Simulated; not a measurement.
**TiNi under changes of volume**

One of the cells (13.073 Å³/atom); the others are scaled copies at fixed shape and fractional positions:

```
CELL_PARAMETERS angstrom
2.96801 0.00000 0.00000
0.00000 2.96801 0.00000
0.00000 0.00000 2.96801
ATOMIC_POSITIONS crystal
Ni 0.00000 0.00000 0.00000
Ti 0.50000 0.50000 0.50000
```

The cell comes from a database or a generator and needn't be the stable form of this composition.

- Program: an electronic-structure code
- Functional: HSE06
- Potentials or basis: built-in PAW
- Cutoff: 420 eV (not typed: the program's choice for these potentials)
- k mesh: 6 × 6 × 6
- Occupations: fermi-dirac, width 0.05 eV
- Spin: collinear spin, ferromagnetic start
- Starting moments: [1.0, 1.0] μB

```csv
volume (Å³/atom),energy over the lowest point (meV/atom),pressure (GPa)
12.539,?,?
12.806,40.35,14.0
13.073,20.49,9.8
13.340,7.25,6.0
13.606,0.00,2.6
```

Q: What does the run at 12.539 Å³/atom give?

A: Energy over the lowest point 67.40 meV/atom; pressure 18.6 GPa.

Worked out: A Birch-Murnaghan fit of order 2 (a polynomial in V^(-2/3)) to the other rows has its minimum at 13.84 Å³/atom, just outside them, with B0 = V·E''(V) = 155 GPa. It gives 67.49 meV/atom at 12.539 Å³/atom, against the run's 67.40, and -dE/dV = 18.6 GPa, against 18.6.

Energies are extrapolated to zero smearing.

Caveats: the magnetic or orbital state may not be the lowest; the PAW data sets come from PBE, with cores solved anew for the run's functional, which leaves a small shift of forces and pressure; the thresholds are loose for stress.

Run times: 5 timed runs behind this (HSE06 single point; inputs of 2 atoms) took 37 to 53 s of wall time each (median 51 s), on one NVIDIA H100 GPU, with 2 threads of AMD EPYC 7R13 (Zen 3). The hosts were shared, and the program was a development build.
